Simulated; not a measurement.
Crystal: LaSb.

```xyz
2
Lattice="0.0000 3.2450 3.2450 3.2450 0.0000 3.2450 3.2450 3.2450 0.0000" Properties=species:S:1:pos:R:3 pbc="T T T"
La    0.0000    0.0000    0.0000
Sb    3.2450    3.2450    3.2450
```

Program: an electronic-structure code. Alike in all runs: potentials or basis built-in PAW; cell as given.

Problem. Order these runs on this cell by their pressure, lowest first.
A. level BLYP; spin off; k mesh 7 × 7 × 7; cutoff (eV) 420; smearing fermi-dirac 0.05 eV; points for each segment of the path 14
B. level r2SCAN+rVV10; spin SOC, no magnetisation; k mesh 5 × 5 × 5; cutoff (eV) 500; smearing gaussian 0.05 eV; points for each segment of the path 14
C. level PBEsol+U; spin off; U La f U = 4 eV; k mesh 7 × 7 × 7; cutoff (eV) 420; smearing fermi-dirac 0.05 eV; hubbard projectors ortho-atomic (the default); double counting fll (the default)
D. level LDA; spin off; k mesh 7 × 7 × 7; cutoff (eV) 420; smearing fermi-dirac 0.05 eV; points for each segment of the path 14

Solution. D (-2.3 GPa), C (-0.7 GPa), B (1.2 GPa), A (4.7 GPa).

Caveats: the PAW data sets come from PBE, with cores solved anew for the run's functional, which leaves a small shift of forces and pressure; the magnetic or orbital state may not be the lowest (some runs); pairwise dispersion overbinds metals, which lowers pressure and volume (some runs); U without spin polarisation on a metal has little footing (some runs); the U is typed as a test and isn't derived for this compound (some runs); the density of states is complete only up to the lowest level of the last band computed (some runs); the potentials were made for another functional, which shifts forces and pressure (some runs).

Not every run made on this cell is shown here.

Run times: 4 timed runs behind this (inputs of 2 atoms) took 3.3 to 62 s of wall time each, on 2 threads of various AMD EPYC and Intel Xeon processors. For example: LDA band structure, 3.3 s; BLYP band structure, 8.7 s. Launch command: `dft run input.yaml --threads 2 --pin off --max-ram 5632MiB --backend cpu --events-out ev --progress --plain --runs-dir out`. Each time covers all that its run computed. The hosts were shared with other jobs. The program was a development build.
